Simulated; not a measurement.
**AlGaN₂: do energies and stresses tell the same story?**

Level of theory: DFT PBE, scalar-relativistic, plane waves, PAW.

Cutoff 420 eV; k points 8×8×6 on the computed 4-atom cell (Γ-centred); Gaussian smearing, width 0.02 eV; no spin polarisation.

Relaxed cell: P-4m2, a = 3.168 Å, b = 3.168 Å, c = 4.463 Å, α = 90.00°, β = 90.00°, γ = 90.00°, 4 atoms in the primitive cell. Whether it is the stable form of this composition wasn't checked.

Energies at zero smearing and pressures from the stress tensor, at volumes with shape and atoms relaxed:
```
V (Å³/atom) E − E(first) (meV/atom) P (GPa)
      9.856                     0.00    30.39
     10.192                   -53.57    20.95
     10.528                   -88.80    12.86
     10.864                  -108.31     5.94
     11.200                  -114.39     0.00
     11.536                  -108.95    -5.07
     11.872                   -93.62    -9.42
     12.320                   -60.33   -14.24
```

Question: Check P = −dE/dV between neighbouring volumes, and get the bulk modulus from the pressures alone.

Answer: With 1 eV/Å³ = 160.2 GPa:
```tsv
middle V (Å³/atom)	−ΔE/ΔV (GPa)	mean P (GPa)
10.024	25.543	25.670
10.360	16.801	16.903
10.696	9.299	9.399
11.032	2.901	2.971
11.368	-2.592	-2.533
11.704	-7.311	-7.245
12.096	-11.907	-11.832
```

The two differ by 0.13 GPa at most. The mean of two end pressures misses the average over a step by about ΔV² P″/12, up to 0.12 GPa here; with that taken off 0.01 GPa remains. Around V = 11.200 Å³/atom, the two neighbours give B = −V ΔP/ΔV = 11.200 × 11.01 / 0.672 = 183.5 GPa, against B0 = 182.4 GPa from the Birch–Murnaghan fit of the energies.

Energies and stresses tell the same story. The mean pressure lies above the energy slope in every interval, as expected for a convex P(V) curve, and the small remainder leaves little room for a Pulay stress, provided the plane-wave basis was rebuilt at each volume. The convexity has a physical origin: compression pushes the short, polar covalent metal–nitrogen bonds into steeply rising Pauli repulsion, whereas expansion weakens the restoring force, so the crystal stiffens as it shrinks. The same anharmonicity probably explains much of the gap between 183.5 and 182.4 GPa, because a central difference over a finite step slightly overestimates the slope when the curvature of P(V) falls with volume. A high bulk modulus fits a tetrahedrally bonded nitride, though PBE usually makes such compounds somewhat too large and too soft. Agreement between the two routes tests the numerical consistency of one energy surface, not the accuracy of the functional, which enters energy and stress alike.

Wall times with 4 atoms in the input, where recorded: PBE fixed-volume relaxation (7 runs), 8.5 to 16 s each; PBE cell relaxation, 29 s; PBE single point, 50 s. They ran on one thread of Arm Neoverse V2. Launch command: `dft run input.yaml --threads 1 --pin off --max-ram 2560MiB --backend cpu --events-out ev --progress --plain --runs-dir out`. The times give a sense of scale, and aren't a controlled comparison. The hosts were shared, and the program was a development build.
